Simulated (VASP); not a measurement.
# LaMnSbO: electric field gradients with PBEsol+U

The system is LaMnSbO.

```
CELL_PARAMETERS angstrom
4.32007 0.00000 0.00000
0.00000 4.32007 0.00000
0.00000 0.00000 9.72945
ATOMIC_POSITIONS crystal
La 0.00000 0.50000 0.88575
La 0.50000 0.00000 0.11425
Mn 0.00000 0.00000 0.50000
Mn 0.50000 0.50000 0.50000
Sb 0.50000 0.00000 0.68878
Sb 0.00000 0.50000 0.31122
O 0.50000 0.50000 0.00000
O 0.00000 0.00000 0.00000
```

The cell is a database's computed one.

| Property | Result |
| --- | --- |
| Program | VASP 6.6.1 |
| Task | electric field gradients |
| Functional | PBEsol |
| Potentials or basis | VASP PAW PBE potentials, release 64 (La, Mn_pv, Sb, O) |
| Cutoff | 520 eV |
| k mesh | 8 × 8 × 4 |
| Occupations | fermi-dirac, width 0.05 eV |
| Spin | collinear spin, ferromagnetic start |
| Starting moments | [0.0, 0.0, 5.0, 5.0, 0.0, 0.0, 0.0, 0.0] μB |
| Hubbard terms | Mn d U = 6 eV |
| Further INCAR settings | ALGO = Normal; EDIFF = 1e-07 |

```yaml
Pressure: -2.2 GPa
Largest_force: 0.262 eV/Å
Band_gap_on_the_k_mesh: none (metal or under the smearing width)
Net_moment: 9.77 μB per cell
Site_moments: La +0.01; Mn +4.58; Sb -0.02; O +0.01 μB
Valence_electrons_inside_the_program's_atomic_spheres: La 8.51; Mn 11.34; Sb 2.54; O 4.97
```

Forces in eV/Å, atoms in the order of the input:
```
La   0.000  0.000  0.262
La   0.000  0.000 -0.262
Mn   0.000  0.000  0.000
Mn   0.000  0.000  0.000
Sb   0.000  0.000  0.163
Sb   0.000  0.000 -0.163
O    0.000  0.000  0.000
O    0.000  0.000  0.000
```

Stress tensor (GPa, compression positive):
```
-2.30  0.00  0.00
 0.00 -2.30  0.00
 0.00  0.00 -1.98
```

Levels at points of the mesh, in eV from the Fermi level:
Spin up:
```
           k point  band 38  band 39  band 40  band 41  band 42  band 43
(0.00, 0.00, 0.00)    -0.65     0.19     0.19     1.17     1.38     1.69
(0.50, 0.00, 0.00)    -1.80    -0.41    -0.41     1.64     1.64     1.89
(0.50, 0.50, 0.00)    -2.85    -2.59    -2.59     0.96     0.96     1.34
(0.00, 0.00, 0.50)    -1.54     0.06     0.06     1.34     1.47     1.56
(0.50, 0.00, 0.50)    -1.49    -0.38    -0.38     1.51     1.51     1.89
(0.50, 0.50, 0.50)    -2.94    -2.52    -2.52     1.44     1.44     1.48
```
Spin down:
```csv
k point,band 26,band 27,band 28,band 29,band 30,band 31,band 32,band 33,band 34,band 35
"(0.00, 0.00, 0.00)",-1.70,-1.45,-1.45,-1.18,-1.18,0.19,0.97,1.25,1.54,1.74
"(0.50, 0.00, 0.00)",-3.61,-2.32,-2.32,-1.13,-1.13,1.22,1.22,1.65,1.65,1.71
"(0.50, 0.50, 0.00)",-3.39,-2.75,-2.75,-2.29,-2.29,-0.21,-0.21,0.74,0.74,2.12
"(0.00, 0.00, 0.50)",-2.37,-1.36,-1.36,-1.27,-1.27,0.06,1.26,1.32,1.41,1.43
"(0.50, 0.00, 0.50)",-3.73,-2.06,-2.06,-1.12,-1.12,1.16,1.16,1.63,1.63,1.72
"(0.50, 0.50, 0.50)",-3.30,-2.83,-2.83,-2.25,-2.25,-0.09,-0.09,0.79,0.79,2.05
```

Electric field gradients, principal values (V/Å²):
```csv
atom,Vxx,Vyy,Vzz
1 La,-61.278,-61.278,122.556
2 La,-61.278,-61.278,122.556
3 Mn,0.989,0.989,-1.977
4 Mn,0.989,0.989,-1.977
5 Sb,-11.940,-11.940,23.879
6 Sb,-11.940,-11.940,23.879
7 O,0.469,0.469,-0.937
8 O,0.469,0.469,-0.937
```

Eigenvalues of the final occupation matrices:
```
    site  spin  trace               eigenvalues
site 3 d     1   4.68  0.93 0.94 0.94 0.94 0.94
site 3 d     2   0.17  0.02 0.02 0.04 0.05 0.05
site 4 d     1   4.68  0.93 0.94 0.94 0.94 0.94
site 4 d     2   0.17  0.02 0.02 0.04 0.05 0.05
```

Wall time 15 min on 1 thread of Intel(R) Xeon(R) 6975P-C (Granite Rapids) (shared host), peak memory 0.74 GiB.

Caveat: the PAW data sets were made with another functional, which shifts forces and pressure a little; only a ferromagnetic start was run, and an antiferromagnetic order may lie lower in energy. The run has no spin-orbit coupling, so splittings on La, Sb are missing.
